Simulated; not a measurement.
**Sr2CoCu2S2O2: frozen-core PAW against all-electron methods**

```xyz
9
Lattice="-1.9956 1.9956 8.8578 1.9956 -1.9956 8.8578 1.9956 1.9956 -8.8578" Properties=species:S:1:pos:R:3 pbc="T T T"
Sr    0.0000    0.0000   10.4934
Sr    0.0000    0.0000    7.2221
Co    0.0000    0.0000    0.0000
Cu    1.9956    0.0000    4.4289
Cu    0.0000    1.9956    4.4289
S     0.0000    0.0000    3.0327
S     0.0000    0.0000   14.6829
O     1.9956    0.0000    0.0000
O     0.0000    1.9956    0.0000
```

Atom numbers follow the list: Sr1, Sr2, Co3, Cu4, Cu5, S6, S7, O8, O9.

The cell is COD entry 4105699, as deposited and not checked against the literature; nothing was relaxed.

Semilocal functionals without U often leave such compounds metallic or with too small a gap, and the real magnetic order may differ.

Other magnetic orders may lie lower; this is the state that the run reached.

Methods: DFT, r2SCAN, PAW with the program's default frozen-core files, scalar-relativistic; DFT, r2SCAN, all-electron LAPW, scalar-relativistic.

For PAW: a Γ-centred 10×10×10 k mesh, Fermi–Dirac smearing of 0.05 eV, cutoff 500 eV, spin-polarised from start moments Co3 2 μB; the PAW files were made with PBE, and the program remakes their frozen cores for this functional. LAPW targets a basis error of 0.5 meV/atom. The runs share mesh, smearing and spin set-up. Plane-wave (PAW) pressures include the program's estimate of the Pulay term.

Stress and pressure are positive in compression.

Levels count from the Fermi level.

```json
{"quantity": "pressure (GPa)", "PAW": "-1.86", "LAPW": "-1.66"}
{"quantity": "stress xx (GPa)", "PAW": "-2.35", "LAPW": "-2.02"}
{"quantity": "stress zz (GPa)", "PAW": "-0.89", "LAPW": "-0.93"}
{"quantity": "moment of the cell (μB)", "PAW": "2.641", "LAPW": "2.749"}
{"quantity": "highest filled spin-up level at P (eV)", "PAW": "-1.614", "LAPW": "-1.675"}
{"quantity": "lowest empty spin-up level at P (eV)", "PAW": "0.875", "LAPW": "0.751"}
{"quantity": "highest filled spin-up level at X (eV)", "PAW": "-1.613", "LAPW": "-1.674"}
{"quantity": "lowest empty spin-up level at X (eV)", "PAW": "0.875", "LAPW": "0.751"}
{"quantity": "highest filled spin-up level at Γ (eV)", "PAW": "-1.183", "LAPW": "-1.214"}
{"quantity": "lowest empty spin-up level at Γ (eV)", "PAW": "0.893", "LAPW": "0.857"}
```

PAW's pressure differs from the LAPW value by -0.21 GPa.

Of two timed runs behind this (inputs of 9 atoms), the shorter took 13 min of wall time and the longer 33 min, on 4 threads of Intel Xeon Platinum 8375C (Ice Lake). Launch command: `dft run input.yaml --threads 4 --pin off --max-ram 16384MiB --backend cpu --events-out ev --progress --plain --runs-dir out`. The hosts were shared with other jobs. The program was a development build.
